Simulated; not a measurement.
How much do the gradients of CF4 with an F vacancy depend on the method?

Cell: a supercell of CF4 (space group C2/c) built from a computed structure from the Materials Project (it need not be an observed phase), with the ions relaxed around the defect (PBE).

```
C F
1.0
    -4.11776    4.18288    7.11250
    -4.11776   -4.18288    7.11250
    12.37618    0.00000   -7.11250
C F
8 31
Cartesian
  3.2020 -1.8481 1.7655
  3.0582 2.3151 1.7721
  -5.1194 0.3341 8.9316
  -1.3720 0.5563 1.6338
  1.0214 1.7624 5.2842
  1.0517 -2.3789 5.3145
  -3.1159 -0.2633 5.3534
  -7.2057 -0.2473 12.5208
  -4.0917 -0.4436 9.2781
  4.0956 1.5494 2.1124
  4.2680 -2.6207 2.1056
  6.2348 -0.4499 1.4440
  6.2706 3.6814 1.4085
  -1.9317 1.5466 8.5489
  2.0198 1.5381 1.4319
  4.1455 0.5235 5.0382
  8.2073 0.5015 -2.0266
  0.0146 -1.6107 4.9648
  -0.0416 2.5109 5.0070
  -2.0740 0.4989 5.6884
  -2.0199 -3.6795 5.6491
  6.1855 -1.6462 -1.5521
  2.0772 -1.5954 5.6768
  1.2946 0.9778 4.2376
  1.4092 -3.1355 4.2796
  9.5759 -0.9778 -2.8526
  5.4393 -1.1241 4.4408
  0.7622 0.9892 6.3544
  4.8302 1.0278 -0.7693
  -3.4021 -1.0934 6.3580
  -3.4255 3.2749 6.5319
  2.8736 -1.0906 2.8061
  2.7192 3.0892 2.8002
  -5.4890 1.0867 9.9665
  -1.2432 0.9681 2.8021
  3.5377 -1.0831 0.7326
  -0.7204 -1.1012 7.8436
  7.6060 1.1254 0.8042
  7.4001 -2.9918 0.6954
```

Sites (sets of like atoms) are named by element and the number of their first atom in this list.

First run. Level of theory: DFT, PBE, plane waves and PAW, scalar-relativistic, 420 eV cutoff, Γ-centred 3×3×3 k-points, Fermi–Dirac smearing 0.01 eV, cell charge +1.

```
site  atom  V_zz (10²¹ V/m²)     η
  C2     2              0.13  0.64
  C4     4              2.22  0.01
  C8     8              0.16  0.89
 F11    11              27.7  0.02
 F13    13              25.2  0.65
 F14    14              27.9  0.03
 F17    17              27.8  0.01
 F19    19              27.8  0.00
 F21    21              27.9  0.01
 F22    22              27.8  0.01
 F32    32              27.9  0.03
 F35    35              25.2  0.65
 F36    36              27.8  0.03
 F39    39              25.2  0.65
```

Second run. The same atoms and settings, except that the functional is r2SCAN and the cutoff is 500 eV.

(1) Given the first result, estimate the second.

## Answers

(1) 

```tsv
site	atom	V_zz	η	change of V_zz
C2	2	0.14	0.68	+0.01
C4	4	2.86	0.01	+0.64
C8	8	0.18	0.86	+0.02
F11	11	28.4	0.02	+0.67
F13	13	26.2	0.62	+1.00
F14	14	28.7	0.03	+0.76
F17	17	28.6	0.01	+0.74
F19	19	28.6	0.00	+0.74
F21	21	28.6	0.01	+0.74
F22	22	28.6	0.01	+0.74
F32	32	28.6	0.03	+0.75
F35	35	26.2	0.62	+0.99
F36	36	28.6	0.03	+0.73
F39	39	26.1	0.63	+0.98
```

The largest change of V_zz is on F13, from 25.2 to 26.2. In per cent, |V_zz| changes by +29 on C, +2 to +4 on F (all sites that start above 0.5). The table leaves out 25 of the 39 sites, with |V_zz| up to 28.66; their tensors move by 0.73 at most along any direction. The statements above cover all sites.

The defect repeats with the cell of 39 atoms, so it feels its images: sites between two images don't show the values beside a lone defect, and zeros or small values of η there can come from the images' arrangement. C and F carry a gradient in the pure host already, so the values there aren't the defect's effect alone. A uniform background compensates the cell's charge.

Timing: of two timed runs behind this (inputs of 39 atoms), the shorter needed 2.3 min of wall time and the longer 6 min, on 4 threads of Arm Neoverse V2. Launch command: `dft run input.yaml --threads 4 --pin off --max-ram 8192MiB --backend cpu --events-out ev --progress --plain --runs-dir out`. The machines were shared, and the program was a development build.
